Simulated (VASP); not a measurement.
Set up this calculation in VASP 6.6.1, as the native input.

```yaml
Task: single point
Functional: PBE0(alpha)
Potentials_or_basis: VASP PAW PBE potentials, release 64 (Hg, S)
Cutoff: 520 eV
k_mesh: 4 × 4 × 4
Occupations: fermi-dirac, width 0.05 eV
Spin: no spin polarisation
Share_of_exact_exchange: 0.4
Grid_for_exact_exchange_PRECFOCK: Fast
Exchange_at_q_=_0: truncated
Further_INCAR_settings: ALGO = Normal; EDIFF = 1e-06; NBANDS = 16
```

The system is HgS.

```xyz
2
Lattice="0.0000 2.9259 2.9259 2.9259 0.0000 2.9259 2.9259 2.9259 0.0000" Properties=species:S:1:pos:R:3 pbc="T T T"
Hg    0.0000    0.0000    0.0000
S     4.3888    4.3888    4.3888
```

Measurements of this composition are mostly on another form, of space group No. 152.

These files were run (other wordings do the same):

POSCAR

```
HgS
1.0
    0.0000000000      2.9258500000      2.9258500000
    2.9258500000      0.0000000000      2.9258500000
    2.9258500000      2.9258500000      0.0000000000
Hg S
1 1
Direct
    0.0000000000      0.0000000000      0.0000000000
    0.7500000000      0.7500000000      0.7500000000
```

INCAR.step1

```
ALGO = Normal
EDIFF = 1E-5
ENCUT = 520
GGA = PE
ISIF = 2
ISMEAR = -1
LASPH = T
LREAL = F
LWAVE = T
NBANDS = 16
NELM = 60
PREC = Accurate
SIGMA = 0.05
```

INCAR.step2

```
AEXX = 0.4
ALGO = Normal
EDIFF = 1E-6
ENCUT = 520
GGA = PE
HFRCUT = -1
ISIF = 2
ISMEAR = -1
ISTART = 1
LASPH = T
LCHARG = F
LHFCALC = T
LREAL = F
LWAVE = F
NBANDS = 16
NELM = 60
PREC = Accurate
PRECFOCK = Fast
SIGMA = 0.05
```

KPOINTS

```
k-points
0
Gamma
  4 4 4
```

Potentials or basis: VASP PAW PBE potentials, release 64 (Hg, S).

Run with:

```bash
$ cat potpaw_PBE.64/Hg/POTCAR potpaw_PBE.64/S/POTCAR > POTCAR
$ cp INCAR.step1 INCAR
$ mpirun -np 1 vasp_std > vasp.out
$ cp INCAR.step2 INCAR
$ mpirun -np 1 vasp_std > vasp.out
```

It gave:

```
Pressure               : 1.5 GPa
Band gap on the k mesh : 2.18 eV, direct
```

Caveat: the k mesh is coarse (spacing up to 0.46 Å⁻¹), so the values aren't converged, least of all with exact exchange; the PAW data sets were made with another functional, which shifts forces and pressure a little; spin-orbit coupling is left out, which moves the levels of the heavy elements.

It took 2.4 min on 1 thread of AMD EPYC 9R45 96-Core Processor (Zen 5), with other jobs on the host, peak memory 0.15 GiB.
